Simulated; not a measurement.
The system is CrB2.

```
Cr B
1.0
     2.97000    0.00000    0.00000
    -1.48500    2.57210    0.00000
     0.00000    0.00000    3.07000
Cr B
1 2
Direct
  0.00000 0.00000 0.00000
  0.66667 0.33333 0.50000
  0.33333 0.66667 0.50000
```

Program: an electronic-structure code. Alike in all runs: potentials or basis built-in PAW; cell as given; cutoff (eV) 420; smearing fermi-dirac 0.05 eV.

Order these runs on this cell by their pressure, lowest first.
A. level LDA; spin collinear, ferromagnetic start; k mesh 6 × 6 × 5; points for each segment of the path 14; mesh quality coarse
B. level PBE; spin collinear, ferromagnetic start; fixed moment (μB) 1.5; k mesh 9 × 9 × 7; mesh quality not flagged
C. level PBE; spin collinear, ferromagnetic start; fixed moment (μB) 0.8; k mesh 9 × 9 × 7; mesh quality not flagged
D. level HSE06; spin collinear, ferromagnetic start; k mesh 6 × 6 × 5; points for each segment of the path 4; mesh quality coarse
E. level PBE; spin collinear, program default start; fixed moment (μB) 0.0; k mesh 9 × 9 × 7; mesh quality not flagged

A (-18.0 GPa), E (-8.7 GPa), C (-6.5 GPa), B (-2.4 GPa), D (3.5 GPa).

Caveats: some runs use coarse meshes; the thresholds are loose for stress (some runs); a cell with one magnetic atom can't hold antiferromagnetic order, which such compounds often take (some runs); the total moment is fixed, so each spin has its own Fermi level (some runs); the PAW data sets come from PBE, with cores solved anew for the run's functional, which leaves a small shift of forces and pressure (some runs); the magnetic or orbital state may not be the lowest (some runs).

Wall times with 3 atoms in the input: PBE single point (3 runs), 0.78 to 1.9 s each; LDA band structure, 2.6 s; HSE06 band structure, 3.2 min. They ran on 2 threads of Arm Neoverse V2. Launch command: `dft run input.yaml --threads 2 --pin off --max-ram 5632MiB --backend cpu --events-out ev --progress --plain --runs-dir out`. The times give a sense of scale, and aren't a controlled comparison. The hosts were shared with other jobs. The program was a development build.
